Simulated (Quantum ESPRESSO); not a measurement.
**CuPd (Skaergaardite) under changes of volume**

One of the cells (13.339 Å³/atom); the others are scaled copies at fixed shape and fractional positions:

```
CELL_PARAMETERS angstrom
2.98800 0.00000 0.00000
0.00000 2.98800 0.00000
0.00000 0.00000 2.98800
ATOMIC_POSITIONS crystal
Pd 0.50000 0.50000 0.50000
Cu 0.00000 0.00000 0.00000
```

```yaml
Program: Quantum ESPRESSO 7.5
Functional: PBE
Potentials_or_basis: SSSP 1.3 efficiency PBE
Cutoff: 816 eV
Density_cutoff: 5987 eV
k_mesh: 9 × 9 × 9
Occupations: fermi-dirac, width 0.05 eV
Spin: no spin polarisation
```

```tsv
volume (Å³/atom)	energy over the lowest point (meV/atom)	pressure (GPa)
12.538	?	?
12.805	31.95	12.4
13.072	14.88	8.1
13.339	4.49	4.3
13.605	0.00	1.0
13.872	0.72	-2.0
14.139	6.04	-4.6
```

Q: What does the run at 12.538 Å³/atom give?

A: Energy over the lowest point 56.57 meV/atom; pressure 17.2 GPa.

Worked out: A Birch-Murnaghan fit of order 3 (a polynomial in V^(-2/3)) to the other rows has its minimum at 13.70 Å³/atom with B0 = V·E''(V) = 154 GPa and B' = 5.3. It gives 56.58 meV/atom at 12.538 Å³/atom, against the run's 56.57, and -dE/dV = 17.2 GPa, against 17.2.

Energies are extrapolated to zero smearing.

Time and hardware: 7 timed runs behind this (PBE single point; inputs of 2 atoms) took 22 to 24 s of wall time each (median 24 s), on one thread of Arm Neoverse V1. Launch command: `OMP_NUM_THREADS=1 pw.x -in pw.in > pw.out`. The hosts were shared with other jobs, which can slow a run.
